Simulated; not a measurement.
Crystal: ThS.

```xyz
2
Lattice="0.0000 2.8410 2.8410 2.8410 0.0000 2.8410 2.8410 2.8410 0.0000" Properties=species:S:1:pos:R:3 pbc="T T T"
Th    0.0000    0.0000    0.0000
S     2.8410    2.8410    2.8410
```

```yaml
Program: an electronic-structure code
Task: single point
Functional: PBE
Potentials_or_basis: all-electron LAPW, scalar-relativistic
Cutoff: 182 eV (chosen from the basis error)
Basis_error_allowed: 0.001 eV/atom
k_mesh: 8 × 8 × 8
Occupations: fermi-dirac, width 0.05 eV
Spin: no spin polarisation
```

On this cell: pressure 2.4 GPa; largest force zero by symmetry; band gap on the k mesh none (metal or under the smearing width).

The same run follows on a disturbed copy (atoms moved at random, drawn with an rms of 0.05 Å):

```
Th S
1.0
     0.00000    2.84100    2.84100
     2.84100    0.00000    2.84100
     2.84100    2.84100    0.00000
Th S
1 1
Direct
  0.99362 0.00872 0.98367
  0.51291 0.49464 0.49532
```

What does the disturbed cell give?

The energy (extrapolated to zero smearing) moves by +17.0 meV/atom; pressure 2.8 GPa; largest force 0.767 eV/Å; band gap on the k mesh none (metal or under the smearing width).

Forces in eV/Å, atoms in the order of the input:
```
Th  -0.058  0.754  0.124
S    0.058 -0.754 -0.124
```

Stress tensor (GPa, compression positive):
```
 2.47  0.04  0.01
 0.04  3.43 -0.08
 0.01 -0.08  2.49
```

Caveats: spin-orbit coupling is left out, which moves the levels of the heavy elements.

Time and hardware: of two timed runs behind this (PBE single point; inputs of 2 atoms), the shorter took 4.7 s of wall time and the longer 51 s, on 2 threads of Arm Neoverse V1. Launch command: `dft run input.yaml --threads 2 --pin off --max-ram 6144MiB --backend cpu --events-out ev --progress --plain --runs-dir out`. The hosts were shared with other jobs. The program was a development build.
